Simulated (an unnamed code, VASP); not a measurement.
TlBr in VASP and in the unnamed code

INCAR

```
PREC = Accurate
ENCUT = 520
EDIFF = 1E-6
ISMEAR = 0
SIGMA = 0.01
LREAL = F
LASPH = T
NELM = 100
ALGO = Normal
ISIF = 2
LWAVE = F
LCHARG = F
GGA = PE
NBANDS = 17
```

Contents of KPOINTS:

```
regular mesh
0
Gamma
  2 2 2
```

POSCAR

```
TlBr
1.0
    0.0000000000      3.3420417635      3.3420417635
    3.3420417635      0.0000000000      3.3420417635
    3.3420417635      3.3420417635      0.0000000000
Tl Br
1 1
Direct
    0.0000000000      0.0000000000      0.0000000000
    0.5000000000      0.5000000000      0.5000000000
```

Input for the unnamed code:

```yaml
crystal:
  lattice:
    - [0.0, 3.3420417635, 3.3420417635]
    - [3.3420417635, 0.0, 3.3420417635]
    - [3.3420417635, 3.3420417635, 0.0]
  atoms:
    - { symbol: Tl, position: [0.0, 0.0, 0.0] }
    - { symbol: Br, position: [0.5, 0.5, 0.5] }
basis:
  ecutwfc: 420
kpoints:
  mp_grid: { grid: [2, 2, 2] }
hamiltonian:
  xc: pbe
scf:
  occupations: { method: fixed }
  max_iter: 83
output:
  forces: true
  stress: true
  eigenvalues: true
```

Alike in both runs: task single point; functional PBE; k mesh 2 × 2 × 2; no spin polarisation.

|  | VASP | unnamed code |
| --- | --- | --- |
| version | VASP 6.6.1 | unnamed code |
| potentials or method | VASP PAW PBE potentials, release 64 (Tl_d, Br) | scalar-relativistic, plane waves, PAW |
| plane-wave cutoff (eV) | 520 | 420 |
| occupations | gaussian, width 0.01 eV | fixed |
| valence electrons in the cell | 20 | 20 |

```csv
,VASP,unnamed code,unnamed code less VASP
gap on the k mesh at the Fermi level (eV),2.09,2.09,-0.007
least direct gap on the mesh (eV),2.09,2.09,-0.007
pressure (GPa),2.7,2.8,+0.03
```

Caveats: the k mesh is coarse (spacing up to 0.81 Å⁻¹), so the values aren't converged; spin-orbit coupling is left out, which as a rule narrows the gap of such compounds by several tenths of an eV. A k mesh can miss the band edges.

Run times:

- unnamed code: 1.9 s of wall time on 1 thread (processor not recorded), started by `dft run input.yaml --threads 1 --pin off --max-ram 1331MiB --backend cpu --events-out ev --progress --plain --runs-dir out`.

Each time is that of a single run on a host shared with other jobs, which can slow it. A run may also have computed things that aren't shown. The unnamed code was a development build. These times show the scale of the cost.
